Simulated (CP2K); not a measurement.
Write the native input for CP2K 2026.2 that does the following.

```yaml
Task: single point
Functional: PBE
Potentials_or_basis: POTENTIAL_UZH Rh GTH-PBE-q17, Al GTH-PBE-q3; TZVP-MOLOPT-PBE-GTH basis
Density_cutoff: 6123 eV
k_mesh: 9 × 9 × 9
Occupations: fermi-dirac, width 0.05 eV
Spin: no spin polarisation
SCF_solver: diagonalisation with k points
Quickstep_method: GPW
EPS_DEFAULT: 1.0E-10
EPS_SCF: 1.0E-6
MAX_SCF: 100
SCF_GUESS: ATOMIC
k_points_reduced_by_the_point_group: yes
Mesh_centred_on_Gamma: yes
CHOLESKY: OFF
EPS_EIGVAL: 1.0E-7
MIXING_METHOD: BROYDEN_MIXING
MIXING_ALPHA: 0.4
NBUFFER: 8
NGRIDS: 4
Basis_sets: Rh TZVP-MOLOPT-PBE-GTH-q17, Al TZVP-MOLOPT-PBE-GTH-q3
Potentials: Rh GTH-PBE-q17 of POTENTIAL_UZH, Al GTH-PBE-q3 of POTENTIAL_UZH
ADDED_MOS: "[13]"
REL_CUTOFF_Ry: 60 Ry
MIXING_BETA_1/bohr: 1.5 1/bohr
CUTOFF_of_the_grids: 450 Ry
```

The system is AlRh.

```
Rh Al
1.0
     2.97732    0.00000    0.00000
     0.00000    2.97732    0.00000
     0.00000    0.00000    2.97732
Rh Al
1 1
Cartesian
  1.4887 1.4887 1.4887
  0.0000 0.0000 0.0000
```

The cell comes from a database or a generator and needn't be the stable form of this composition.

One way to write it, as run:

alrh_scf.inp

```
&GLOBAL
  PROJECT alrh_scf
  RUN_TYPE ENERGY_FORCE
  PRINT_LEVEL LOW
&END GLOBAL
&FORCE_EVAL
  METHOD QS
  STRESS_TENSOR ANALYTICAL
  &DFT
    BASIS_SET_FILE_NAME BASIS_MOLOPT_UZH
    POTENTIAL_FILE_NAME POTENTIAL_UZH
    &MGRID
      CUTOFF 450
      REL_CUTOFF 60
      NGRIDS 4
    &END MGRID
    &QS
      METHOD GPW
      EPS_DEFAULT 1.0E-10
    &END QS
    &KPOINTS
      SCHEME MONKHORST-PACK 9 9 9
      GAMMA_CENTERED T
      SYMMETRY T
      SYMMETRY_BACKEND SPGLIB
    &END KPOINTS
    &SCF
      SCF_GUESS ATOMIC
      EPS_SCF 1.0E-6
      MAX_SCF 100
      ADDED_MOS 13
      CHOLESKY OFF
      EPS_EIGVAL 1.0E-7
      &DIAGONALIZATION ON
        ALGORITHM STANDARD
      &END DIAGONALIZATION
      &MIXING ON
        METHOD BROYDEN_MIXING
        ALPHA 0.4
        BETA 1.5
        NBUFFER 8
      &END MIXING
      &SMEAR ON
        METHOD FERMI_DIRAC
        ELECTRONIC_TEMPERATURE [K] 580.226
      &END SMEAR
    &END SCF
    &XC
      &XC_FUNCTIONAL
        &GGA_X_PBE
        &END GGA_X_PBE
        &GGA_C_PBE
        &END GGA_C_PBE
      &END XC_FUNCTIONAL
    &END XC
    &PRINT
      &KPOINTS ON
      &END KPOINTS
      &MULLIKEN ON
      &END MULLIKEN
      &MO ON
        ENERGIES T
        OCCUPATION_NUMBERS T
        &EACH
          QS_SCF 0
        &END EACH
        ADD_LAST NUMERIC
      &END MO
      &LOWDIN ON
      &END LOWDIN
      &HIRSHFELD ON
        SHAPE_FUNCTION DENSITY
      &END HIRSHFELD
      &E_DENSITY_CUBE ON
        STRIDE 1
      &END E_DENSITY_CUBE
      &V_HARTREE_CUBE ON
        STRIDE 1
      &END V_HARTREE_CUBE
      &ELF_CUBE ON
        STRIDE 1
      &END ELF_CUBE
    &END PRINT
  &END DFT
  &SUBSYS
    &CELL
      A 2.9773224700 0.0000000000 0.0000000000
      B 0.0000000000 2.9773224700 0.0000000000
      C 0.0000000000 0.0000000000 2.9773224700
      PERIODIC XYZ
    &END CELL
    &COORD
      SCALED
      Rh  0.5000000000 0.5000000000 0.5000000000
      Al  0.0000000000 0.0000000000 0.0000000000
    &END COORD
    &KIND Rh
      BASIS_SET TZVP-MOLOPT-PBE-GTH-q17
      POTENTIAL GTH-PBE-q17
    &END KIND
    &KIND Al
      BASIS_SET TZVP-MOLOPT-PBE-GTH-q3
      POTENTIAL GTH-PBE-q3
    &END KIND
    &PRINT
      &ATOMIC_COORDINATES ON
      &END ATOMIC_COORDINATES
      &CELL ON
      &END CELL
      &SYMMETRY ON
      &END SYMMETRY
    &END PRINT
  &END SUBSYS
  &PRINT
    &FORCES ON
    &END FORCES
    &STRESS_TENSOR ON
    &END STRESS_TENSOR
  &END PRINT
&END FORCE_EVAL
```

Potentials or basis: POTENTIAL_UZH Rh GTH-PBE-q17, Al GTH-PBE-q3; TZVP-MOLOPT-PBE-GTH basis.

Run with:

```bash
$ OMP_NUM_THREADS=1 cp2k.psmp -i alrh_scf.inp -o alrh_scf.out
```

Results of the run:

| Item | Value |
| --- | --- |
| Pressure | 5.7 GPa |
| Band gap on the k mesh | none (metal or under the smearing width) |
| Mulliken charges | Rh -0.33; Al +0.33 e |
| Hirshfeld charges | Rh +0.01; Al -0.01 e |

Caveat: Mulliken charges move with the basis; the basis of atomic orbitals isn't converged, which shifts pressures, moduli and gaps.

Wall time 84 s on 1 thread of Arm Neoverse V2, with other jobs on the host, peak memory 0.32 GiB.
